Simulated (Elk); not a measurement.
## GdIn (P4/mmm): Fourier components of the computed spin density

```
CELL_PARAMETERS angstrom
3.83000 0.00000 0.00000
0.00000 3.83000 0.00000
0.00000 0.00000 3.64000
ATOMIC_POSITIONS crystal
Gd 0.00000 0.00000 0.00000
In 0.50000 0.50000 0.50000
```

Geometry: a structure as deposited in COD; nothing is relaxed.

Functional, mesh and filling: LDA, 7×7×7 k mesh, Fermi–Dirac smearing of 0.05 eV. Elk is version 11.2.3 with local patches, all-electron APW+lo. Site moments are integrated in spheres about the atoms. Seed fields start moments on Gd1↑. DFT+U: U = 2.5 eV, J = 0.5 eV on Gd f.

Site moments (μB): Gd1 7.09, In2 -0.04. Cell moment 7.18 μB.

F_M is the Fourier component of the spin density over the cell (no orbital part, no thermal factor), F_c that of the electron density; indices refer to the reciprocal vectors of the cell shown.

```
   h k l  equivalent reflections  sin θ/λ (1/Å)  size of F_M (μB/cell)  size of F_c (e/cell)
   0 0 0                       1          0.000                  7.178                113.00
  0 -1 0                       4          0.131                  6.344                 13.57
   0 0 1                       2          0.137                  6.220                 13.46
 -1 -1 0                       4          0.185                  5.580                 93.99
  0 -1 1                       8          0.190                  5.475                 93.36
 -1 -1 1                       8          0.230                  4.903                 12.78
  0 -2 0                       4          0.261                  4.555                 84.49
   0 0 2                       2          0.275                  4.364                 82.87
 -1 -2 0                       8          0.292                  4.113                 12.03
  0 -2 1                       8          0.295                  4.057                     ?
   1 0 2                       8          0.304                  3.942                 11.89
-2 -1 -1                      16          0.323                  3.697                 77.37
  1 -1 2                       8          0.331                  3.589                 76.45
  2 -2 0                       4          0.369                  3.133                 72.43
 0 -2 -2                       8          0.379                  3.008                 71.45
   0 3 0                       4          0.392                  2.888                 10.97
  2 2 -1                       8          0.394                  2.837                 10.94
  1 -2 2                      16          0.401                  2.757                 10.88
   0 0 3                       2          0.412                  2.668                 10.80
   3 1 0                       8          0.413                  2.651                 68.20
  -3 0 1                       8          0.415                  2.623                     ?
   0 1 3                       8          0.432                  2.450                 66.45
   1 3 1                      16          0.435                  2.415                 10.56
  1 -1 3                       8          0.452                  2.257                 10.42
  2 -2 2                       8          0.460                  2.159                     ?
  -2 3 0                       8          0.471                  2.079                 10.24
```

Q: Give the missing entry: row "0 -2 1", column "size of F_c (e/cell)".

A: 11.99.

Q: Fill in "size of F_c (e/cell)" for the row "-3 0 1".

A: 68.00.

Q: Give the missing entry: row "2 -2 2", column "size of F_c (e/cell)".

A: 64.04.

Q: One atom carries nearly all of the moment. What form factor |F_M|/|F_M(000)| does (0 0 1) give?

A: 0.87 at sin θ/λ = 0.137 1/Å.

Elk makes no search for lower states. Spin–orbit coupling is left out although heavy atoms are present. With open f shells a run can end in a state that isn't the lowest. None of this fixes the real material's magnetic order: only patterns that fit the cell were computed, at zero temperature, with a functional that can overstate moments.

Timing: the Elk run behind this (2 atoms in its input) needed 1.7 min on 2 threads of Arm Neoverse N1. The command was `OMP_NUM_THREADS=2 elk`. The host was shared with other jobs.
